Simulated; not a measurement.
Crystal: CaSi.

```
Ca Si
1.0
     2.29500   -5.39750    0.00000
     2.29500    5.39750    0.00000
     0.00000    0.00000    3.91000
Ca Si
2 2
Cartesian
  2.2950 1.5113 0.9775
  2.2950 -1.5113 2.9325
  2.2950 4.6418 0.9775
  2.2950 -4.6419 2.9325
```

Base run:

```yaml
Program: an electronic-structure code
Functional: LDA
Potentials_or_basis: all-electron LAPW, scalar-relativistic
Cutoff: 168 eV
Density_cutoff: 673 eV
Basis_error_allowed: 0.002 eV/atom
k_mesh: 6 × 6 × 7
Occupations: fermi-dirac, width 0.05 eV
Spin: no spin polarisation
```

Its results: pressure -4.5 GPa; largest force 0.220 eV/Å.

Q: The run is repeated on the same cell with these changes: functional from LDA to r2SCAN. What comes out?

A: Pressure -1.4 GPa; largest force 0.274 eV/Å.

Not every run made on this cell is shown here.

Of two timed runs behind this (inputs of 4 atoms), the shorter needed 22 s of wall time and the longer 28 s, on 2 threads of Intel Xeon at 2.5 GHz (Skylake/Cascade Lake). The hosts were shared, and the program was a development build.
